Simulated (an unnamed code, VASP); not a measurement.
# AgO: VASP beside the unnamed code

INCAR

```
  PREC = Accurate
  ENCUT = 520
  EDIFF = 1E-7
  ISMEAR = -1
  SIGMA = 0.05
  LREAL = False
  LASPH = True
  NELM = 60
  ALGO = Normal
  ISIF = 2
  LWAVE = False
  LCHARG = False
  GGA = PE
  NBANDS = 16
```

Contents of KPOINTS:

```
regular mesh
0
Gamma
  10 10 10
```

Contents of POSCAR:

```
AgO
1.0
    0.0000000000      2.4080000000      2.4080000000
    2.4080000000      0.0000000000      2.4080000000
    2.4080000000      2.4080000000      0.0000000000
Ag O
1 1
Direct
    0.0155860000     -0.0120760000     -0.0127230000
    0.7482600000      0.7439300000      0.7488590000
```

input.yaml

```yaml
crystal:
  lattice:
    - [0.0, 2.408, 2.408]
    - [2.408, 0.0, 2.408]
    - [2.408, 2.408, 0.0]
  atoms:
    - { symbol: Ag, position: [0.015586, -0.012076, -0.012723] }
    - { symbol: O, position: [0.74826, 0.74393, 0.748859] }
hamiltonian:
  xc: pbe
  pseudopotentials: { kind: paw }
kpoints:
  mp_grid: { grid: [10, 10, 10] }
scf:
  occupations: { method: fermi_dirac, width: 0.05 }
output:
  forces: true
  stress: true
  eigenvalues: true
  write_density: true
  write_potential: true
  elf: true
  volumetric_format: npy
```

Change from the starting cell: atoms moved at random, drawn with an rms of 0.05 Å.

Alike in both runs: task single point; functional PBE; k mesh 10 × 10 × 10; occupations fermi-dirac, width 0.05 eV; no spin polarisation.

```csv
,VASP,unnamed code
version,VASP 6.6.1,unnamed code
potentials or method,"VASP PAW PBE potentials, release 64 (Ag, O)",unnamed-code PAW
plane-wave cutoff (eV),520,420
valence electrons in the cell,17,25
```

```tsv
	VASP	unnamed code	unnamed code less VASP
gap on the k mesh at the Fermi level (eV)	none	none	-
pressure (GPa)	18.0	18.2	+0.12
largest component of the traceless stress (GPa)	2.37	2.34	-0.031
rms of the force components (eV/Å)	0.160	0.158	-0.0019
```

Atom by atom the forces differ by 0.002 eV/Å (rms over components). A gap of «none» marks a metal or a gap that the smearing closes. The two sets of potentials don't hold the same shells in valence.

Caveats: an odd number of electrons without spin polarisation forces a metal; a magnetic or distorted state may lie lower; the pressure holds a Pulay correction of +0.5 GPa for the finite cutoff (unnamed code).

How long it took:

|  | VASP | unnamed code |
| --- | --- | --- |
| wall time | not given | 19 s |
| run on | 1 core | 1 thread |
| processor | Intel Xeon Platinum 8488C (Sapphire Rapids) | Intel Xeon at 2.3 GHz |
| launch command | `mpirun -np 1 vasp_std > vasp.out` | `dft run input.yaml --threads 1 --pin off --max-ram 3584MiB --backend cpu --events-out ev --progress --plain --runs-dir out` |

Each run was timed once on a shared host, so it is rough. A time includes anything else that the run computed. The unnamed code was a development build. These times show the scale of the cost.
